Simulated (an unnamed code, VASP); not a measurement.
# TaN, level by level in two programs

```
Ta N
1.0
     0.00000    2.22597    2.22597
     2.22597    0.00000    2.22597
     2.22597    2.22597    0.00000
Ta N
1 1
Direct
  0.50000 0.50000 0.50000
  0.00000 0.00000 0.00000
```

Change from the starting cell: volume scaled by 1.02.

Single points on this cell with VASP 6.6.1 and the unnamed code. Each row is one pair of runs. Alike in all rows: spin: off; k mesh: 10 × 10 × 10; smearing: fermi-dirac, width 0.05 eV; VASP's potentials, cutoff: VASP PAW PBE potentials, release 64 (Ta_pv, N), 520 eV.

```tsv
level	unnamed code's potentials, cutoff	gap on the k mesh at the Fermi level (eV), VASP	gap on the k mesh at the Fermi level (eV), the unnamed code	pressure (GPa), VASP	pressure (GPa), the unnamed code
PBE	unnamed-code PAW, 420 eV	none	none	-6.8	-7.5
PBE	unnamed-code PAW earlier set, 900 eV	none	none	-6.8	-7.2
PBE	JTH PAW, 1320 eV	none	none	-6.8	-7.6
PBE	SPMS NC, 1034 eV	none	none	-6.8	-7.6
PBE	PseudoDojo standard (PBE files), 1143 eV	none	none	-6.8	-7.7
PBE	PseudoDojo stringent (PBE files), 1796 eV	none	none	-6.8	-7.8
PBE	unnamed-code NC, 1240 eV	none	none	-6.8	-7.2
PBEsol	unnamed-code PAW, 420 eV	none	none	-15.8	-16.6
```

Pressure (GPa): the two programs differ by at most 1.03.

A gap of «none» marks a metal or a gap that the smearing closes.

Caveats: the PAW data sets were made with another functional, which shifts forces and pressure a little (VASP); the pressure holds a Pulay correction of +0.5 GPa for the finite cutoff (unnamed code); the PAW data sets come from PBE, with cores solved anew for the run's functional, which leaves a small shift of forces and pressure (unnamed code).

Wall times: PBEsol single point in the unnamed code, 2.9 s on one thread; PBE single point in the unnamed code (7 runs), 1.3 to 5 s each on 1 to 2 threads. They ran on various Arm Neoverse and Intel Xeon processors. Each time covers all that its run computed. The hosts were shared, so the times are rough. The unnamed code was a development build.
